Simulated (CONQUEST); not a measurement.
The system is TaRu.

```
Ta Ru
1.0
     3.05300    0.00000    0.00000
     0.00000    3.05300    0.00000
     0.00000    0.00000    3.38900
Ta Ru
1 1
Direct
  0.50000 0.50000 0.50000
  0.00000 0.00000 0.00000
```

* Program: CONQUEST 1.3
* Task: single point
* Functional: PBE
* Potentials or basis: PseudoDojo NC PBE, DZP, grid cutoff 120 Ha
* k mesh: 9 × 9 × 8
* Occupations: fermi-dirac, width 0.05 eV
* Spin: no spin polarisation

On this cell: pressure 5.6 GPa; largest force under 0.003 eV/Å; band gap on the k mesh none (metal or under the smearing width).

The same run follows on a disturbed copy (atoms moved at random, drawn with an rms of 0.05 Å):

```xyz
2
Lattice="3.0530 0.0000 0.0000 0.0000 3.0530 0.0000 0.0000 0.0000 3.3890" Properties=species:S:1:pos:R:3 pbc="T T T"
Ta    1.5535    1.5321    1.7464
Ru    3.0327    0.0031    0.0122
```

Q: What does the disturbed cell give?

A: The energy (extrapolated to zero smearing) moves by +6.4 meV/atom; pressure 5.7 GPa; largest force 0.422 eV/Å; band gap on the k mesh none (metal or under the smearing width).

Forces in eV/Å, atoms in the order of the input:
```
Ta  -0.313 -0.016 -0.276
Ru   0.308  0.014  0.288
```

Stress tensor (GPa, compression positive):
```
5.63 0.05 0.07
0.05 5.83 0.00
0.07 0.00 5.67
```

Caveats: the basis of atomic orbitals isn't converged, which shifts pressures, moduli and gaps.

Run times: two timed runs behind this (PBE single point) took 1.8 min of wall time each, on one thread of Intel Xeon Platinum 8488C (Sapphire Rapids). Launch command: `Conquest`. The hosts were shared, so the times are rough.
